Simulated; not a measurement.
**Ni3Sb under changes of volume**

One of the cells (12.603 Å³/atom); the others are scaled copies at fixed shape and fractional positions:

```
Sb Ni
1.0
     0.00000    2.93205    2.93205
     2.93205    0.00000    2.93205
     2.93205    2.93205    0.00000
Sb Ni
1 3
Direct
  0.00000 0.00000 0.00000
  0.75000 0.75000 0.75000
  0.25000 0.25000 0.25000
  0.50000 0.50000 0.50000
```

The cell comes from a database or a generator and needn't be the stable form of this composition.

| Property | Result |
| --- | --- |
| Program | unnamed code |
| Functional | PBE |
| Potentials or basis | built-in PAW |
| Cutoff | 420 eV (not typed: the program's choice for these potentials) |
| k mesh | 8 × 8 × 8 |
| Occupations | fermi-dirac, width 0.05 eV |
| Spin | collinear spin, ferromagnetic start |
| Starting moments | [0.0, 1.0, 1.0, 1.0] μB |

| volume (Å³/atom) | energy over the lowest point (meV/atom) | pressure (GPa) |
| --- | --- | --- |
| 11.847 | ? | ? |
| 12.099 | 43.27 | 15.5 |
| 12.351 | 22.71 | 10.8 |
| 12.603 | 9.14 | 6.6 |
| 12.855 | 1.79 | 2.9 |
| 13.107 | 0.00 | -0.4 |
| 13.360 | 3.17 | -3.4 |

Question: What does the run at 11.847 Å³/atom give?

Answer: Energy over the lowest point 71.67 meV/atom; pressure 20.8 GPa.

Worked out: A Birch-Murnaghan fit of order 3 (a polynomial in V^(-2/3)) to the other rows has its minimum at 13.07 Å³/atom with B0 = V·E''(V) = 166 GPa and B' = 5.0. It gives 71.68 meV/atom at 11.847 Å³/atom, against the run's 71.67, and -dE/dV = 20.8 GPa, against 20.8.

Energies are extrapolated to zero smearing.

Caveats: the starting moments weren't kept.

Cost: 7 timed runs behind this (PBE single point; inputs of 4 atoms) took 6.9 to 8.4 s of wall time each (median 7.4 s), on 2 threads of Arm Neoverse V1. Launch command: `dft run input.yaml --threads 2 --pin off --max-ram 5120MiB --backend cpu --events-out ev --progress --plain --runs-dir out`. The hosts were shared, so the times are rough. The program was a development build.
